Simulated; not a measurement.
LiFeF5, space group C2/c, a conversion between chain and input file

Computed with an electronic-structure code, Python API.

`convert.py`
```python
import dft as az
import numpy as np


def main() -> None:
    vectors = np.array([
        [4.196354, -2.888215, 0.0],
        [4.196354, 2.888215, 0.0],
        [-3.642663, 0.0, 6.607542],
    ])
    system = (
        az.Lattice.of(vectors)
        .atom("Li", (0.52714, 0.47286, 0.25))
        .atom("Li", (0.47286, 0.52714, 0.75))
        .atom("Fe", (0.0, 0.0, 0.0))
        .atom("Fe", (0.0, 0.0, 0.5))
        .atom("F", (0.281331, 0.190925, 0.139796))
        .atom("F", (0.325597, 0.747345, 0.450859))
        .atom("F", (0.190925, 0.281331, 0.639796))
        .atom("F", (0.875538, 0.124462, 0.25))
        .atom("F", (0.252655, 0.674403, 0.049141))
        .atom("F", (0.747345, 0.325597, 0.950859))
        .atom("F", (0.124462, 0.875538, 0.75))
        .atom("F", (0.809075, 0.718669, 0.360204))
        .atom("F", (0.674403, 0.252655, 0.549141))
        .atom("F", (0.718669, 0.809075, 0.860204))
        .moments(Fe=4.5)
    )

    model = (
        system.calculation()
        .functional("r2scan")
        .pseudopotentials("nc")
        .kpoints(mesh=(5, 5, 4))
        .occupations("cold")
        .spin("collinear")
        .scf(max_iterations=150)
        .forces()
        .stress()
    )
    print(model.to_yaml(atoms="all"))


if __name__ == "__main__":
    main()
```

```console
$ python convert.py
crystal:
  lattice:
    - [4.196354, -2.888215, 0.0]
    - [4.196354, 2.888215, 0.0]
    - [-3.642663, 0.0, 6.607542]
  atoms:
    - { symbol: Li, position: [0.52714, 0.47286, 0.25] }
    - { symbol: Li, position: [0.47286, 0.52714, 0.75] }
    - { symbol: Fe, position: [0.0, 0.0, 0.0] }
    - { symbol: Fe, position: [0.0, 0.0, 0.5] }
    - { symbol: F, position: [0.281331, 0.190925, 0.139796] }
    - { symbol: F, position: [0.325597, 0.747345, 0.450859] }
    - { symbol: F, position: [0.190925, 0.281331, 0.639796] }
    - { symbol: F, position: [0.875538, 0.124462, 0.25] }
    - { symbol: F, position: [0.252655, 0.674403, 0.049141] }
    - { symbol: F, position: [0.747345, 0.325597, 0.950859] }
    - { symbol: F, position: [0.124462, 0.875538, 0.75] }
    - { symbol: F, position: [0.809075, 0.718669, 0.360204] }
    - { symbol: F, position: [0.674403, 0.252655, 0.549141] }
    - { symbol: F, position: [0.718669, 0.809075, 0.860204] }
kpoints:
  mp_grid:
    grid: [5, 5, 4]
hamiltonian:
  xc: r2scan
  pseudopotentials:
    kind: nc
magnetization:
  spin_polarized: true
  per_species:
    Fe: 4.5
scf:
  max_iter: 150
  occupations:
    method: cold
output:
  forces: true
  stress: true
```

The input is only written out: it wasn't run, and its settings aren't tested. The structure comes from a database and needn't be a stable phase.

Timing: the run behind this (14 atoms in its input) took 0.4 s on one thread of Intel Xeon Platinum 8488C (Sapphire Rapids). The host was shared, and the program was a development build.
